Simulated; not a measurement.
Runs of the program on TiPd2. The structure is tetragonal, space group I4/mmm (No. 139). The conventional cell has a = 3.275 Å, b = 3.275 Å, c = 8.776 Å, α = 90.00°, β = 90.00°, γ = 90.00°. Pd (site symmetry 4mm) has 5 Ti at 2.69 to 3.01 Å and 5 Pd at 2.75 to 2.83 Å as nearest neighbours. Ti (site symmetry 4/mmm) is surrounded by 10 Pd at 2.69 to 3.01 Å. The cell comes from a database or a generator and needn't be the stable form of this composition.

| potentials or basis | cutoff (eV) | basis error allowed | pressure (GPa) | largest force (eV/Å) |
| --- | --- | --- | --- | --- |
| all-electron PAW datasets made for the crystal | 280 | - | -8.3 | 0.08 |
| all-electron LAPW, inner shells corrected to Dirac's equation | 247 | 0.002 eV/atom | -8.3 | 0.08 |
| all-electron LAPW, scalar-relativistic | 247 | 0.002 eV/atom | -8.3 | 0.08 |
| all-electron LAPW, non-relativistic | 248 | 0.002 eV/atom | -2.5 | (a) |

Alike in all rows: task band structure; level PBEsol; no spin polarisation; cell as given; k mesh 11 × 11 × 11; smearing fermi-dirac 0.05 eV.

Task: Estimate the missing entries.

Result: (a) 0.04.

Caveats: relativity is left out, which matters for the heavier elements (some runs).

The runs don't all hold the same shells in valence.

Run times: 4 timed runs behind this (PBEsol band structure; inputs of 3 atoms) needed 1.8 to 2.4 min of wall time each, on 2 threads of Intel Xeon at 2.5 GHz (Skylake/Cascade Lake). Launch command: `dft run input.yaml --threads 2 --pin off --max-ram 8192MiB --backend cpu --events-out ev --progress --plain --runs-dir out`. The hosts were shared, and the program was a development build.
